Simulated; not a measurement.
All cells below were computed with r2SCAN (plane-wave PAW, no spin polarisation, atoms fixed as given).

**Question.** Which of them gave these results: gap on the mesh 0.93 eV, pressure 0.4 GPa, largest force 1.00 eV/Å, largest positive Bader charge +0.70 e?
A.
PaBr3O (500 eV, 7×7×3 mesh on the cell that ran, as a rule the primitive one, fermi-dirac 0.1 eV)
```
O Pa Br
1.0
     0.00000    3.89293    0.00000
     8.50341   -1.94647    0.00000
     3.76853    0.00000   -8.59720
O Pa Br
2 2 6
Cartesian
  6.1106 1.9465 -4.9778
  6.1614 0.0000 -3.6194
  5.9144 0.0000 -5.8882
  6.3575 1.9465 -2.7090
  8.4405 0.0000 -6.4522
  3.8314 1.9465 -2.1450
  5.5083 1.9465 -8.0306
  6.7637 0.0000 -0.5666
  3.2630 0.0000 -5.5856
  9.0089 1.9465 -3.0116
```
B.
H (500 eV, 7×7×7 mesh on the cell that ran, as a rule the primitive one, fermi-dirac 0.1 eV)
```
H
1.0
     5.08047    0.00000    0.00000
     0.00000    5.08047    0.00000
     0.00000    0.00000    5.08047
H
4
Cartesian
  0.0000 0.0000 0.0000
  2.5402 0.0000 2.5402
  2.5402 2.5402 0.0000
  0.0000 2.5402 2.5402
```
C.
GaCuTe2 (500 eV, 5×5×5 mesh on the cell that ran, as a rule the primitive one, fermi-dirac 0.1 eV)
```
Cu Te Ga
1.0
     0.00000    6.14565    0.00000
     6.14565    0.00000    0.00000
     3.07283    3.07283   -5.83485
Cu Te Ga
2 4 2
Direct
  0.00000 0.00000 0.00000
  0.75000 0.25000 0.50000
  0.37500 0.38500 0.75000
  0.61500 0.12500 0.25000
  0.87500 0.86500 0.75000
  0.13500 0.62500 0.25000
  0.50000 0.50000 0.00000
  0.25000 0.75000 0.50000
```

**Answer.** C. The others gave PaBr3O: gap 2.05 eV, 3.6 GPa; H: no gap, -2.5 GPa.

Origins: PaBr3O, a database entry at a rescaled volume; GaCuTe2, a known structure type with other elements, at an estimated volume; H, a database entry at a rescaled volume. Caveats for one or more cells: no spin-orbit coupling, which can shift this gap by tenths of an eV; many states at the Fermi level without spin polarisation, so a magnetic state may lie lower; the Fermi level lies in a narrow band between gaps, which spin or distortion may split.

Cost: 3 timed runs behind this (inputs of 4 to 10 atoms) took 8.4 s to 4.9 min of wall time each, on one thread (processor not recorded). The program was a development build.
